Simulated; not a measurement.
The cell comes from COD entry 1528933, which wasn't checked; take it as a given geometry.

Input and log of a run on MoSe2: DFT, LDA, PAW with the program's default frozen-core files, scalar-relativistic.

Command: `dft run input.yaml --threads 1 --pin off --max-ram 6144MiB --backend cpu --events-out ev --progress --plain --runs-dir out` The run took 66 s on 1 thread of Intel(R) Xeon(R) Platinum 8488C (Sapphire Rapids) (shared host), peak memory 0.71 GiB.

```yaml
crystal:
  lattice:
    - [1.6460009463, 0.9503190894, 6.464]
    - [-1.6460009463, 0.9503190894, 6.464]
    - [0.0, -1.9006381789, 6.464]
  atoms:
    - { symbol: Mo, position: [0.6667, 0.6667, 0.6667] }
    - { symbol: Se, position: [0.2503666667, 0.2503666667, 0.2503666667] }
    - { symbol: Se, position: [0.4167, 0.4167, 0.4167] }
kpoints:
  mp_grid: { grid: [13, 13, 13] }
  band_path:
    path:
      - [0.0, 0.0, 0.0]
      - [-0.5, -0.5, -0.5]
      - [-0.5, -0.1810760353, -0.8189239647]
      - [-0.1810760353, 0.1810760353, -0.5]
      - [0.0, 0.0, -0.5]
      - [0.0, 0.0, 0.0]
      - [0.0, 0.3405380176, -0.3405380177]
      - [-0.3405380177, 0.0, -0.6594619824]
      - [-0.5, 0.0, -0.5]
    npoints: 14
scf:
  occupations: { method: fermi_dirac, width: 0.08 }
hamiltonian:
  xc: lda
  pseudopotentials: { kind: paw }
output:
  forces: true
  stress: true
  eigenvalues: true
  efg: { contact_densities: true }
  populations: true
  bader: true
  dos: { projected: true, de: 0.2, e_range: [-14, 8] }
  write_density: true
  write_potential: true
  elf: true
  volumetric_format: npy
```

Output:

```
basis.fft_grid_basis auto: the FFT boxes are laid along the combinations [[1, -1, 0], [0, 1, 0], [0, -1, 1]] of the cell's own vectors, 3.292, 6.738 and 3.292 Å long. The dense box has 24×48×24 points. Along the cell's own vectors, as sized, it would have 48×48×48, 4.00 times as many. Of the 6 symmetry operations that the crystal satisfies within crystal.symmetry.tolerance (time reversal apart; of a slab, those that keep its plane) the dense box along the cell's own vectors carries 6, and the one as laid loses 4 of those. basis.fft_grid_basis: typed keeps the cell's own vectors: state it where this run's energies or levels are differenced outside the engine with another run's, or held beside a run that keeps those vectors. Those combinations have planes normal to reciprocal vector 3, as the cell's own vectors have. Each planar average written beside output.write_density, output.write_potential has a row for each plane of the box: 24. The volumetric files lie along those combinations, not along the cell's own vectors: a cube or XSF file states them, and fields.json those of NumPy files.
Mo: output.efg is read without spin–orbit coupling, which moves field gradients at and beside such atoms by some per cent and up to a factor of two; PAW files take it under magnetization.noncollinear and magnetization.spin_orbit
Engine: dft
Pseudopotentials: kind: paw
Pseudopotential: Mo, paw, valence charge 14, recommended cutoff 420 eV (normal)
Pseudopotential: Se, paw, valence charge 16, recommended cutoff 420 eV (normal)
Functional definition: SPW92
  exchange = slater_x
  correlation = pw_c
Crystal: 3 atoms, lattice volume = 60.667 Å³
Basis set: ecut = 420 eV, 1209 PW (Γ), FFT grids on a1−a2, a2, −a2+a3
Bands: 28, of which v1, the nominal top of the filled ones, is band 23 counted from 1 (22 counted from 0)
Symmetry: 6 space group operations
Space group: R3m (ITA 160), of the structure as read, at distance tolerance 3.9e-5 Å
k-points: 231 of 2197 (time reversal used)
Non-local potential: Mo, projectors of the file, l = 0: 3, l = 1: 2, l = 2: 2, l = 3: 1
Non-local potential: Se, projectors of the file, l = 0: 2, l = 1: 2, l = 2: 3, l = 3: 1
PAW form: soft (Blöchl's): semilocal exchange-correlation on the pseudo side does not see the compensation charge
PAW frozen core: Mo, regenerated for the run's functional, and the local potential with it (the file was generated under x = pbe(κ = 0.804, μ = 0.2195149727645171), c = pbe(β = 0.06672455060314922))
PAW frozen core: Se, regenerated for the run's functional, and the local potential with it (the file was generated under x = pbe(κ = 0.804, μ = 0.2195149727645171), c = pbe(β = 0.06672455060314922))
PAW one-centre angular grid: Mo, 590 points (default); XC on 64 Gauss nodes
PAW one-centre angular grid: Se, 590 points (default); XC on 64 Gauss nodes
Initial density: superposition of atomic densities (neutral atoms: chi_scale 0, normalization atom), corrected by the library's trained network
Initial wavefunctions: pseudopotential atomic-orbital guess
Functional: x = slater, c = lda
SCF iter   1: F=—  HF=-15611.523602 eV  |F-HF|=—  |Δ(HF+E_count)|=         —  Δρ=7.15e-3  dr2=1.48e-2  ethr=1.77e-3  ⟨swp⟩=5.6  Hψ=25539  notcnv=0
preconditioner: auto → Resta (q_TF=auto, 2.605 Å⁻¹)  ε∞=6.3  [insulator: Δε(μ)=0.883 eV  Ē_g=8.760 eV  σ=0.080 eV  W_gap=0.99  n_scr=22 (ndim 8)  ℏωp=20.2 eV  f_vac=0.063  D(μ)=0.00/eV (n_scr^D=0)  ε∞_Penn≈6.3]
SCF iter   2: F=—  HF=-15611.523902 eV  |F-HF|=—  |Δ(HF+E_count)|=   3.00e-4  Δρ=3.75e-3  dr2=3.47e-3  ethr=3.22e-5  ⟨swp⟩=2.0  Hψ=8953  notcnv=0
SCF iter   3: F=—  HF=-15611.524052 eV  |F-HF|=—  |Δ(HF+E_count)|=   1.50e-4  Δρ=1.87e-3  dr2=9.06e-4  ethr=7.54e-6  ⟨swp⟩=2.8  Hψ=8972  notcnv=0
SCF iter   4: F=—  HF=-15611.524124 eV  |F-HF|=—  |Δ(HF+E_count)|=   7.24e-5  Δρ=2.13e-4  dr2=2.19e-5  ethr=1.97e-6  ⟨swp⟩=2.1  Hψ=8252  notcnv=0
SCF iter   5: F=—  HF=-15611.524121 eV  |F-HF|=—  |Δ(HF+E_count)|=   3.44e-6  Δρ=9.01e-5  dr2=7.62e-6  ethr=4.77e-8  ⟨swp⟩=2.0  Hψ=11506  notcnv=0
SCF iter   6: F=—  HF=-15611.524120 eV  |F-HF|=—  |Δ(HF+E_count)|=   5.17e-7  Δρ=2.75e-5  dr2=8.38e-7  ethr=1.66e-8  ⟨swp⟩=2.0  Hψ=11172  notcnv=0
SCF iter   7: F=-15611.524120 eV  HF=-15611.524120 eV  |F-HF|=1.34e-8  |Δ(HF+E_count)|=   5.38e-8  Δρ=6.73e-6  dr2=6.16e-8  ethr=2.17e-10  ⟨swp⟩=6.6  Hψ=44292  notcnv=0
SCF 1 converged in 7 iterations: F = -15611.524120 eV  dr2 = 6.16e-8
  greatest PAW one-centre occupation: 1.000 electrons in one spin orbital (limit 2), on the Se atom at site 1 (counted from 0), in its partial waves of l = 2
NSCF: frozen V_eff on 113 k-points
SCF converged after 7 iterations
Free energy (F): -15611.524120 eV
Harris-Foulkes:  -15611.524120 eV  (|F-HF|=1.34e-8)
Internal energy: -15611.523975 eV  (E = F + TS)
E sigma→0 (E₀):  -15611.524048 eV
Entropy (-TS):   -0.000146 eV (-0.049 meV/atom)
Fermi energy:    12.552806 eV
--- Per-component energies (eV) ---
  E_band       = -833.861841
  E_kinetic    = 683.558016
  E_local      = -6121.168129  (includes V_loc(G=0)·N_el)
  E_nonlocal   = -1029.556669
  E_hartree    = 2891.295814
  E_xc         = -391.646491
  E_vxc        = -428.285034  (∫ρ·V_xc dr)
  E_paw        = -6743.734002  (= ΣΔE_a)
  E_vpaw       = 278.988308  (= ΣTr[D̂ρ^β])
  E_aug_tail   = -0.001176  (compensation charges beyond the density's cutoff)
  E_ewald      = -4905.178879
  E_core_change = 4.907541  (= ΣΔE_core)
  E_smearing   = -0.000146  (= −TS)
  E_closure    = -0.000000  (closes the sum)
  Σ components = -15611.524120   (vs F -15611.524120, Δ=0.00e0)
--- Forces (eV/Å), atoms counted from 1 ---
  atom   1  Mo    -0.00000000    -0.00000000     0.10690692
  atom   2  Se     0.00000000     0.00000000    -0.59843208
  atom   3  Se     0.00000000    -0.00000000     0.49149540
  max |Σ_I F_I| component: 2.98e-5 eV/Å
--- Stress (GPa, compression-positive) ---
       -1.325969       0.000000       0.000000
        0.000000      -1.325969      -0.000000
        0.000000      -0.000000       3.519196
  P = ⅓ Tr σ = 0.2891 GPa (2.891 kbar)
--- PAW observables at the nuclei: V_zz in 10²¹ V/m², potentials from the cell's mean, atoms counted from 1 ---
  atom   1  Mo V_zz =    -8.204169   η = 0.0000   by run symmetry: allowed
            electrostatic potential = -6352.869675 V   contact ρ = 592707.961349 e/Å³
  atom   2  Se V_zz =   -11.078157   η = 0.0000   by run symmetry: allowed
            electrostatic potential = -4714.003434 V   contact ρ = 261631.669583 e/Å³
  atom   3  Se V_zz =   -11.243423   η = 0.0000   by run symmetry: allowed
            electrostatic potential = -4714.001402 V   contact ρ = 261631.723514 e/Å³
--- Band table (eV; the first three rows and the last of 231) ---
  k-point 0: bands = ["-48.9501", "-35.8372", "-35.8372", "-35.8349", "-35.8349", "-35.7992", "-35.7992", "-35.7958", "-35.7958", "-35.7837", "-35.7789", "-23.1868", "-22.9988", "-22.9988", "-2.8916", "-1.4233", "5.5538", "9.2826", "9.2826", "10.3378", "10.3378", "11.0995", "11.3295", "14.5592", "14.5592", "15.0320", "15.0320", "17.2074"]
  k-point 1: bands = ["-48.9487", "-35.8372", "-35.8369", "-35.8349", "-35.8347", "-35.7993", "-35.7992", "-35.7959", "-35.7959", "-35.7836", "-35.7787", "-23.1831", "-23.0151", "-23.0024", "-2.8069", "-1.3883", "5.6589", "9.0760", "9.3692", "9.9931", "10.1984", "11.0878", "11.5072", "14.3818", "14.5852", "14.6876", "14.9089", "17.7152"]
  k-point 2: bands = ["-48.9448", "-35.8371", "-35.8362", "-35.8349", "-35.8340", "-35.7994", "-35.7993", "-35.7962", "-35.7959", "-35.7833", "-35.7784", "-23.1729", "-23.0601", "-23.0125", "-2.5626", "-1.2874", "5.9467", "8.5599", "9.3384", "9.6158", "9.8577", "11.0537", "11.4575", "13.8388", "14.3223", "14.5850", "15.0036", "18.6028"]
  k-point 230: bands = ["-48.9487", "-35.8372", "-35.8369", "-35.8349", "-35.8347", "-35.7993", "-35.7993", "-35.7959", "-35.7958", "-35.7834", "-35.7789", "-23.1832", "-23.0151", "-23.0024", "-2.5820", "-1.7412", "6.6641", "8.7315", "9.0573", "9.3525", "10.2264", "10.4163", "12.0747", "14.4071", "14.7041", "14.7270", "14.8414", "18.0955"]
--- Löwdin populations: 3 sites ---
  site symbol       q [e]
     0     Mo     13.7900
     1     Se     16.0217
     2     Se     16.0190
  spilling = 0.003679 (of n_electrons = 46.000000)
--- Bader charges: 3 sites ---
  site symbol  charge [e]  shift [e]
     0     Mo      0.9175     0.0010
     1     Se     -0.4607     0.0005
     2     Se     -0.4569     0.0005
  estimated error of the sums over rays = 7.8e-4 e
```
